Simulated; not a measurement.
**CdPS3: the cell at several levels of theory**

Cell and atoms of CdPS3 (database structure) are relaxed in turn with PBE-D3(BJ), r2SCAN+rVV10 and PBE-D4.

Program: an electronic-structure code. PAW datasets, plane waves, zero pressure. Computed at 0 K without zero-point motion; spin polarisation is off.

### Step 1. Starting point

It is monoclinic, C2/m (No. 12); conventional cell a = 6.254 Å, b = 10.831 Å, c = 7.085 Å, β = 106.5°, 23.00 Å³ an atom. Around Cd lie 6 S at 2.74 Å; around P lie 3 S at 2.03 Å and 1 P at 2.24 Å; around S lie 1 P at 2.03 Å and 2 Cd at 2.74 Å.

The structure in full:

```
CELL_PARAMETERS angstrom
3.12678 -5.41552 0.00000
3.12678 5.41552 0.00000
-2.01752 0.00000 6.79147
ATOMIC_POSITIONS crystal
Cd 0.33301 0.66699 0.00000
Cd 0.66699 0.33301 0.00000
P 0.05312 0.05312 0.16478
P 0.94688 0.94688 0.83522
S 0.39090 0.08003 0.24892
S 0.91997 0.60910 0.75108
S 0.23150 0.23150 0.75239
S 0.76850 0.76850 0.24761
S 0.60910 0.91997 0.75108
S 0.08003 0.39090 0.24892
```

### Step 2. Relaxation with PBE-D3(BJ)

The input, input.yaml:

```yaml
crystal:
  lattice:
    - [3.1267805114, -5.4155216988, 0.0]
    - [3.1267805114, 5.4155216988, 0.0]
    - [-2.0175180638, 0.0, 6.7914666401]
  atoms:
    - { symbol: Cd, position: [0.33301268, 0.66698732, 0.0] }
    - { symbol: Cd, position: [0.66698732, 0.33301268, 0.0] }
    - { symbol: P, position: [0.05312174, 0.05312174, 0.1647807] }
    - { symbol: P, position: [0.94687826, 0.94687826, 0.8352193] }
    - { symbol: S, position: [0.39090417, 0.08003226, 0.24892263] }
    - { symbol: S, position: [0.91996774, 0.60909583, 0.75107737] }
    - { symbol: S, position: [0.23149895, 0.23149895, 0.75238779] }
    - { symbol: S, position: [0.76850105, 0.76850105, 0.24761221] }
    - { symbol: S, position: [0.60909583, 0.91996774, 0.75107737] }
    - { symbol: S, position: [0.08003226, 0.39090417, 0.24892263] }
kpoints:
  mp_grid: { grid: [4, 4, 4] }
hamiltonian:
  xc: pbe
  dispersion: d3bj
scf:
  occupations: { method: fermi_dirac, width: 0.02 }
relax:
  f_tol: 0.005
  cell: {}
```

On the command line:

```bash
dft run input.yaml --threads 4 --pin off --max-ram 7372MiB --backend cpu --events-out ev --progress --plain --runs-dir out
```

The program printed:

```text
Warning: RAYON_NUM_THREADS=4 ignored (pool sized by the plan → 4); use --threads N
Engine: dft, x86_64-unknown-linux-gnu
Pseudopotentials: kind: paw
Pseudopotential: Cd, paw, valence charge 20, recommended cutoff 420 eV (normal), Cd.paw
Pseudopotential: P, paw, valence charge 5, recommended cutoff 420 eV (normal), P.paw
Pseudopotential: S, paw, valence charge 6, recommended cutoff 420 eV (normal), S.paw
Functional definition: PBE
  parameter kappa = 0.804
  parameter beta = 0.06672455060314922
  exchange = pbe_x(kappa = kappa, mu = beta*pi^2/3)
  correlation = pbe_c(beta = beta)
Crystal: 10 atoms, lattice volume = 230.002 Å³
Basis set: ecut = 420 eV, 4511 PW (Γ), exchange–correlation on 90×90×96 points (8 copies of the dense FFT grid, shifted against one another)
Bands: 53, of which v1, the nominal top of the filled ones, is band 43 counted from 1 (42 counted from 0)
Symmetry: 4 space group operations
Space group: C2/m (ITA 12), of the structure as read, at distance tolerance 6.1e-5 Å
k-points: 24 of 64
Non-local potential: Cd, projectors of the file, l = 0: 3, l = 1: 2, l = 2: 2, l = 3: 1
Non-local potential: P, projectors of the file, l = 0: 2, l = 1: 2, l = 2: 2
Non-local potential: S, projectors of the file, l = 0: 2, l = 1: 2, l = 2: 2
PAW form: soft (Blöchl's): semilocal exchange-correlation on the pseudo side does not see the compensation charge
PAW one-centre angular grid: Cd, 590 points (default); XC on 64 Gauss nodes
PAW one-centre angular grid: P, 110 points (default); XC on 64 Gauss nodes
PAW one-centre angular grid: S, 110 points (default); XC on 64 Gauss nodes
Initial density: superposition of atomic densities (neutral atoms: chi_scale 0, normalization atom), corrected by the library's trained network
Initial wavefunctions: pseudopotential atomic-orbital guess
Functional: x = pbe(κ = 0.804, μ = 0.2195149727645171), c = pbe(β = 0.06672455060314922)
SCF iter   1: F=—  HF=-23439.748021 eV  |F-HF|=—  |Δ(HF+E_count)|=         —  Δρ=1.08e-3  dr2=3.48e-3  ethr=1.77e-3  ⟨swp⟩=8.9  Hψ=6068  notcnv=0  defer=1
preconditioner: auto → Resta (q_TF=auto, 2.316 Å⁻¹)  ε∞=4.9  [insulator: Δε(μ)=1.847 eV  Ē_g=10.371 eV  σ=0.020 eV  W_gap=1.00  n_scr=42 (ndim 8)  ℏωp=20.5 eV  f_vac=0.083  D(μ)=0.00/eV (n_scr^D=0)  ε∞_Penn≈4.9]
SCF iter   2: F=—  HF=-23439.745606 eV  |F-HF|=—  |Δ(HF+E_count)|=   2.41e-3  Δρ=6.37e-4  dr2=1.03e-3  ethr=4.05e-6  ⟨swp⟩=3.0  Hψ=3007  notcnv=0  defer=63
SCF iter   3: F=—  HF=-23439.745922 eV  |F-HF|=—  |Δ(HF+E_count)|=   3.16e-4  Δρ=3.67e-4  dr2=2.12e-4  ethr=1.20e-6  ⟨swp⟩=2.0  Hψ=1496  notcnv=0  defer=63
SCF iter   4: F=—  HF=-23439.746354 eV  |F-HF|=—  |Δ(HF+E_count)|=   4.32e-4  Δρ=7.12e-5  dr2=2.47e-5  ethr=2.46e-7  ⟨swp⟩=2.0  Hψ=2046  notcnv=0  defer=63
SCF iter   5: F=—  HF=-23439.746642 eV  |F-HF|=—  |Δ(HF+E_count)|=   2.88e-4  Δρ=2.44e-5  dr2=2.70e-6  ethr=2.88e-8  ⟨swp⟩=2.0  Hψ=1616  notcnv=0  defer=63
SCF iter   6: F=—  HF=-23439.746643 eV  |F-HF|=—  |Δ(HF+E_count)|=   4.05e-7  Δρ=7.81e-6  dr2=3.18e-7  ethr=3.14e-9  ⟨swp⟩=2.0  Hψ=1619  notcnv=0  defer=63
SCF iter   7: F=-23439.746643 eV  HF=-23439.746643 eV  |F-HF|=5.43e-9  |Δ(HF+E_count)|=   2.99e-8  Δρ=1.49e-6  dr2=8.05e-9  ethr=1.16e-10  ⟨swp⟩=6.0  Hψ=4646  notcnv=0
SCF 1 converged in 7 iterations: F = -23439.746643 eV  dr2 = 8.05e-9
relax step   1: F+E_penalty+E_count = -23439.74664293 eV  Δ(F+E_penalty+E_count) = +0.000e0 eV  max|allowed force component| = 3.291e-1 eV/Å  Δτ_max = 0.0000 Å  P = -0.099 GPa  Ω = 230.002 Å³  (7 SCF iters, dr2 threshold 1.00e-7 eV, accepted)
Crystal: 10 atoms, lattice volume = 210.336 Å³
Basis set: ecut = 420 eV, 4107 PW (Γ), exchange–correlation on 90×90×96 points (8 copies of the dense FFT grid, shifted against one another)
Initial density: handed on by an earlier stage of this run
Initial wavefunctions: those handed on with the density
iter 1 solved again at ethr=2.03e-4 eV; its pass at ethr=3.10e-3 eV (dr2=1.74e-1 eV) is discarded
SCF iter   1: F=—  HF=-23439.797232 eV  |F-HF|=—  |Δ(HF+E_count)|=         —  Δρ=8.49e-3  dr2=1.71e-1  ethr=2.03e-4  ⟨swp⟩=2.4  Hψ=6611  notcnv=0
preconditioner: auto → Resta (q_TF=auto, 2.350 Å⁻¹)  ε∞=5.2  [insulator: Δε(μ)=1.959 eV  Ē_g=10.408 eV  σ=0.020 eV  W_gap=1.00  n_scr=42 (ndim 8)  ℏωp=21.4 eV  f_vac=0.020  D(μ)=0.00/eV (n_scr^D=0)  ε∞_Penn≈5.2]
SCF iter   2: F=—  HF=-23439.765247 eV  |F-HF|=—  |Δ(HF+E_count)|=   3.20e-2  Δρ=4.62e-3  dr2=4.13e-2  ethr=1.99e-4  ⟨swp⟩=3.2  Hψ=1843  notcnv=0
SCF iter   3: F=—  HF=-23439.757464 eV  |F-HF|=—  |Δ(HF+E_count)|=   7.78e-3  Δρ=9.08e-4  dr2=2.48e-3  ethr=4.80e-5  ⟨swp⟩=3.1  Hψ=1982  notcnv=0
SCF iter   4: F=—  HF=-23439.757619 eV  |F-HF|=—  |Δ(HF+E_count)|=   1.54e-4  Δρ=3.36e-4  dr2=2.97e-4  ethr=2.89e-6  ⟨swp⟩=2.0  Hψ=2136  notcnv=0
SCF iter   5: F=—  HF=-23439.757950 eV  |F-HF|=—  |Δ(HF+E_count)|=   3.32e-4  Δρ=1.30e-4  dr2=3.79e-5  ethr=3.46e-7  ⟨swp⟩=2.1  Hψ=2047  notcnv=0
SCF iter   6: F=—  HF=-23439.758008 eV  |F-HF|=—  |Δ(HF+E_count)|=   5.71e-5  Δρ=2.05e-5  dr2=1.01e-6  ethr=4.41e-8  ⟨swp⟩=2.0  Hψ=2021  notcnv=0
SCF iter   7: F=-23439.758011 eV  HF=-23439.758011 eV  |F-HF|=9.69e-8  |Δ(HF+E_count)|=   3.32e-6  Δρ=6.88e-6  dr2=2.22e-7  ethr=1.16e-9  ⟨swp⟩=5.4  Hψ=4670  notcnv=0
SCF 2 converged in 7 iterations: F = -23439.758011 eV  dr2 = 2.22e-7
relax step   2: F+E_penalty+E_count = -23439.75801101 eV  Δ(F+E_penalty+E_count) = -1.137e-2 eV  max|allowed force component| = 3.727e-1 eV/Å  Δτ_max = 0.1395 Å  P = +0.594 GPa  Ω = 210.336 Å³  energy of the carried Pulay correction = +2.884e-3 eV  (7 SCF iters, dr2 threshold 1.00e-6 eV, accepted)
Crystal: 10 atoms, lattice volume = 218.760 Å³
Basis set: ecut = 420 eV, 4311 PW (Γ), exchange–correlation on 90×90×96 points (8 copies of the dense FFT grid, shifted against one another)
iter 1 solved again at ethr=4.57e-5 eV; its pass at ethr=3.10e-3 eV (dr2=3.93e-2 eV) is discarded
SCF iter   1: F=—  HF=-23439.826212 eV  |F-HF|=—  |Δ(HF+E_count)|=         —  Δρ=3.86e-3  dr2=3.93e-2  ethr=4.57e-5  ⟨swp⟩=3.5  Hψ=6472  notcnv=0
preconditioner: auto → Resta (q_TF=auto, 2.335 Å⁻¹)  ε∞=5.2  [insulator: Δε(μ)=1.912 eV  Ē_g=10.310 eV  σ=0.020 eV  W_gap=1.00  n_scr=42 (ndim 8)  ℏωp=21.0 eV  f_vac=0.050  D(μ)=0.00/eV (n_scr^D=0)  ε∞_Penn≈5.2]
SCF iter   2: F=—  HF=-23439.818511 eV  |F-HF|=—  |Δ(HF+E_count)|=   7.70e-3  Δρ=2.10e-3  dr2=1.04e-2  ethr=4.57e-5  ⟨swp⟩=3.2  Hψ=1880  notcnv=0
SCF iter   3: F=—  HF=-23439.816336 eV  |F-HF|=—  |Δ(HF+E_count)|=   2.17e-3  Δρ=4.02e-4  dr2=6.27e-4  ethr=1.20e-5  ⟨swp⟩=2.0  Hψ=1796  notcnv=0
SCF iter   4: F=—  HF=-23439.816278 eV  |F-HF|=—  |Δ(HF+E_count)|=   5.81e-5  Δρ=1.72e-4  dr2=8.07e-5  ethr=7.29e-7  ⟨swp⟩=2.2  Hψ=2091  notcnv=0
SCF iter   5: F=—  HF=-23439.816330 eV  |F-HF|=—  |Δ(HF+E_count)|=   5.22e-5  Δρ=6.80e-5  dr2=1.05e-5  ethr=9.39e-8  ⟨swp⟩=2.0  Hψ=2165  notcnv=0
SCF iter   6: F=-23439.816345 eV  HF=-23439.816344 eV  |F-HF|=1.00e-6  |Δ(HF+E_count)|=   1.38e-5  Δρ=1.13e-5  dr2=3.36e-7  ethr=1.16e-9  ⟨swp⟩=4.0  Hψ=5704  notcnv=0
SCF 3 converged in 6 iterations: F = -23439.816345 eV  dr2 = 3.36e-7
relax step   3: F+E_penalty+E_count = -23439.81634527 eV  Δ(F+E_penalty+E_count) = -5.833e-2 eV  max|allowed force component| = 6.197e-2 eV/Å  Δτ_max = 0.0601 Å  P = -0.082 GPa  Ω = 218.760 Å³  energy of the carried Pulay correction = +1.618e-3 eV  (6 SCF iters, dr2 threshold 1.00e-6 eV, accepted)
[... 10 lines left out ...]
relax step   4: F+E_penalty+E_count = -23439.81708476 eV  Δ(F+E_penalty+E_count) = -7.395e-4 eV  max|allowed force component| = 1.008e-1 eV/Å  Δτ_max = 0.0163 Å  P = +0.302 GPa  Ω = 215.927 Å³  energy of the carried Pulay correction = +2.038e-3 eV  (5 SCF iters, dr2 threshold 5.90e-7 eV, accepted)
[... 10 lines left out ...]
relax step   5: F+E_penalty+E_count = -23439.82158722 eV  Δ(F+E_penalty+E_count) = -4.502e-3 eV  max|allowed force component| = 1.375e-2 eV/Å  Δτ_max = 0.0155 Å  P = -0.019 GPa  Ω = 216.388 Å³  energy of the carried Pulay correction = +1.970e-3 eV  (5 SCF iters, dr2 threshold 7.76e-7 eV, accepted)
[... 10 lines left out ...]
relax step   6: F+E_penalty+E_count = -23439.82169482 eV  Δ(F+E_penalty+E_count) = -1.076e-4 eV  max|allowed force component| = 5.170e-3 eV/Å  Δτ_max = 0.0033 Å  P = -0.004 GPa  Ω = 216.468 Å³  energy of the carried Pulay correction = +1.958e-3 eV  (5 SCF iters, dr2 threshold 1.18e-8 eV, accepted)
[... 11 lines left out ...]
relax step   7: F+E_penalty+E_count = -23439.82179779 eV  Δ(F+E_penalty+E_count) = -1.030e-4 eV  max|allowed force component| = 6.218e-3 eV/Å  Δτ_max = 0.0053 Å  P = +0.003 GPa  Ω = 216.379 Å³  energy of the carried Pulay correction = +1.971e-3 eV  (7 SCF iters, dr2 threshold 1.67e-9 eV, accepted)
[... 8 lines left out ...]
relax step   8: F+E_penalty+E_count = -23439.82182862 eV  Δ(F+E_penalty+E_count) = -3.083e-5 eV  max|allowed force component| = 7.918e-4 eV/Å  Δτ_max = 0.0020 Å  P = -0.001 GPa  Ω = 216.387 Å³  energy of the carried Pulay correction = +1.970e-3 eV  (5 SCF iters, dr2 threshold 2.42e-9 eV, accepted)
Initial wavefunctions: pseudopotential atomic-orbital guess (no wavefunctions were taken with the density)
iter 1 solved again at ethr=1.85e-6 eV; its pass at ethr=3.10e-3 eV (dr2=1.59e-3 eV) is discarded
SCF iter   1: F=—  HF=-23439.820087 eV  |F-HF|=—  |Δ(HF+E_count)|=         —  Δρ=9.53e-5  dr2=3.15e-6  ethr=1.85e-6  ⟨swp⟩=3.6  Hψ=9329  notcnv=0
eigensolver tolerance schedule: the retry pair's looser diagonalisation over-reported the residual by 502.36 of it (diagonalisation noise at 0.43 of the residual, at the tolerance the schedule requests for it); recorded, not acted on — ethr = c·dr2/N_el stays at c = 1.0e-1
SCF iter   2: F=—  HF=-23439.820028 eV  |F-HF|=—  |Δ(HF+E_count)|=   5.90e-5  Δρ=4.48e-5  dr2=8.50e-7  ethr=3.67e-9  ⟨swp⟩=3.0  Hψ=2652  notcnv=0
SCF iter   3: F=—  HF=-23439.820029 eV  |F-HF|=—  |Δ(HF+E_count)|=   9.33e-7  Δρ=1.25e-5  dr2=5.57e-8  ethr=9.88e-10  ⟨swp⟩=2.0  Hψ=1803  notcnv=0
SCF iter   4: F=—  HF=-23439.820029 eV  |F-HF|=—  |Δ(HF+E_count)|=   7.15e-8  Δρ=9.28e-7  dr2=7.18e-10  ethr=6.48e-11  ⟨swp⟩=2.2  Hψ=2170  notcnv=0
SCF iter   5: F=-23439.820029 eV  HF=-23439.820029 eV  |F-HF|=2.55e-11  |Δ(HF+E_count)|=  6.98e-10  Δρ=1.66e-7  dr2=7.57e-11  ethr=1.00e-12  ⟨swp⟩=6.0  Hψ=4964  notcnv=0
SCF 9 converged in 5 iterations: F = -23439.820029 eV  dr2 = 7.57e-11
relax step   9: F+E_penalty+E_count = -23439.82002924 eV  Δ(F+E_penalty+E_count) = +1.799e-3 eV  max|allowed force component| = 7.888e-4 eV/Å  Δτ_max = 0.0000 Å  P = -0.003 GPa  Ω = 216.387 Å³  stress off target by 7.51e-3 GPa  SCF on the basis re-selected at this cell (its energy is not comparable with the rows above)  (5 SCF iters)
basis re-selected at this cell: Δ(F+E_penalty+E_count) = +1.799e-3 eV, ΔP = -0.002 GPa vs the last step (what re-selecting the basis moved, of the pressure what is left beyond the Pulay correction that the steps carried, after the strain that the cell walked since its last selection, with what the two solves' SCF thresholds leave and, on support functions, any second-order correction that the steps lacked; it is no measure of the basis error at this ecutwfc). This SCF's stress stands 7.51e-3 GPa from its target on what of the cell is left free (relax.cell.stress_tol is 5.00e-2 GPa) and its largest allowed force component is 7.89e-4 eV/Å (relax.f_tol is 5.00e-3 eV/Å): within both
SCF converged after 5 iterations
Free energy (F): -23439.820029 eV
Harris-Foulkes:  -23439.820029 eV  (|F-HF|=2.55e-11)
Internal energy: -23439.820029 eV  (E = F + TS)
E sigma→0 (E₀):  -23439.820029 eV
Fermi energy:    7.230332 eV
--- Per-component energies (eV) ---
  E_band       = -1053.737205
  E_kinetic    = 1797.078154
  E_local      = -10409.175335  (includes V_loc(G=0)·N_el)
  E_nonlocal   = 306.688453
  E_hartree    = 4735.195481
  E_xc         = -1060.255742
  E_vxc        = -1090.794380  (∫ρ·V_xc dr)
  E_paw        = -12908.699652  (= ΣΔE_a)
  E_vpaw       = -1127.924617  (= ΣTr[D̂ρ^β])
  E_aug_tail   = 0.000044  (compensation charges beyond the density's cutoff)
  E_ewald      = -5897.461132
  E_disp       = -3.190301  (pairwise vdW)
  E_smearing   = -0.000000  (= −TS)
  E_closure    = 0.000000  (closes the sum)
  Σ components = -23439.820029   (vs F -23439.820029, Δ=0.00e0)
--- Forces (eV/Å), atoms counted from 1 ---
  atom   1  Cd     0.00000000     0.00078881     0.00000000
  atom   2  Cd     0.00000000    -0.00078881    -0.00000000
  atom   3  P      0.00039196    -0.00000000    -0.00026184
  atom   4  P     -0.00039196     0.00000000     0.00026184
  atom   5  S      0.00023907     0.00009931    -0.00009841
  atom   6  S     -0.00023907     0.00009931     0.00009841
  atom   7  S      0.00001736     0.00000000    -0.00034956
  atom   8  S     -0.00001736    -0.00000000     0.00034956
  atom   9  S     -0.00023907    -0.00009931     0.00009841
  atom  10  S      0.00023907    -0.00009931    -0.00009841
  max |Σ_I F_I| component: 5.42e-20 eV/Å
--- Stress (GPa, compression-positive) ---
        0.003905      -0.000000       0.000171
       -0.000000      -0.007505      -0.000000
        0.000171      -0.000000      -0.005024
  P = ⅓ Tr σ = -0.0029 GPa (-0.029 kbar)
--- Relaxed structure (8 steps of the walk, 8 accepted, 1 SCFs on fresh bases) ---
  F+E_penalty+E_count = -23439.82002924 eV   max|allowed force component| = 7.888e-4 eV/Å   (the final SCF, on the basis selected at the relaxed cell)
  cell:  # Å, volume = 216.3873 Å³
    - [3.0988456717112673, -5.36989657248819, -0.007872349863338719]
    - [3.0988456717112673, 5.36989657248819, -0.007872349863338719]
    - [-2.0165924336846905, -1.5371891479193552e-32, 6.5069571723141575]
  atoms:
    - { symbol: Cd, position: [0.33190875065940845, 0.6680912493405917, 4.336808689942018e-19] }
    - { symbol: Cd, position: [0.6680912493405917, 0.33190875065940845, 4.336808689942018e-19] }
    - { symbol: P, position: [0.05593478389849929, 0.05593478389849929, 0.17291234719872076] }
    - { symbol: P, position: [0.9440652161015005, 0.9440652161015005, 0.827087652801279] }
    - { symbol: S, position: [0.3999746070817176, 0.08475600142740604, 0.2634098607159398] }
    - { symbol: S, position: [0.915243998572594, 0.6000253929182824, 0.7365901392840599] }
    - { symbol: S, position: [0.23288906370873594, 0.23288906370873594, 0.7419226167561769] }
    - { symbol: S, position: [0.7671109362912643, 0.7671109362912643, 0.258077383243823] }
    - { symbol: S, position: [0.6000253929182824, 0.915243998572594, 0.7365901392840599] }
    - { symbol: S, position: [0.08475600142740604, 0.3999746070817176, 0.2634098607159398] }
```

Wall time 53 s (4 threads of Intel Xeon Platinum 8259CL at 2.50GHz (Skylake/Cascade Lake), shared host); peak memory 0.83 GiB.

Ionic steps:

| step | energy change (meV/atom) | largest force (eV/Å) | pressure (GPa) | volume (Å³/atom) |
| --- | --- | --- | --- | --- |
| 1 | 0.0 | 0.3291 | -0.10 | 23.000 |
| 2 | -1.1 | 0.3727 | 0.59 | 21.034 |
| 3 | -7.0 | 0.0620 | -0.08 | 21.876 |
| 4 | -7.0 | 0.1008 | 0.30 | 21.593 |
| 5 | -7.5 | 0.0138 | -0.02 | 21.639 |
| 6 | -7.5 | 0.0052 | 0.00 | 21.647 |
| 7 | -7.5 | 0.0062 | 0.00 | 21.638 |
| 8 | -7.5 | 0.0008 | 0.00 | 21.639 |
| 9 | -7.3 | 0.0008 | 0.00 | 21.639 |

Step 9 solves the same cell on a plane-wave basis chosen anew, so the energy can jump there without a move.

The table lists every geometry solved, with passes on a fresh basis, whose energies don't compare exactly with the rows above.

|  | before | after | change |
| --- | --- | --- | --- |
| a (Å) | 6.254 | 6.198 | -0.89 % |
| b (Å) | 10.831 | 10.740 | -0.84 % |
| c (Å) | 7.085 | 6.812 | -3.85 % |
| β (°) | 106.545 | 107.364 | +0.77 % |
| volume (Å³/atom) | 23.000 | 21.639 | -5.92 % |
| shortest distance (Å) | 2.026 | 2.038 | +0.64 % |
| space group | C2/m | C2/m | same |

(Part 1 of 2 ends here.)
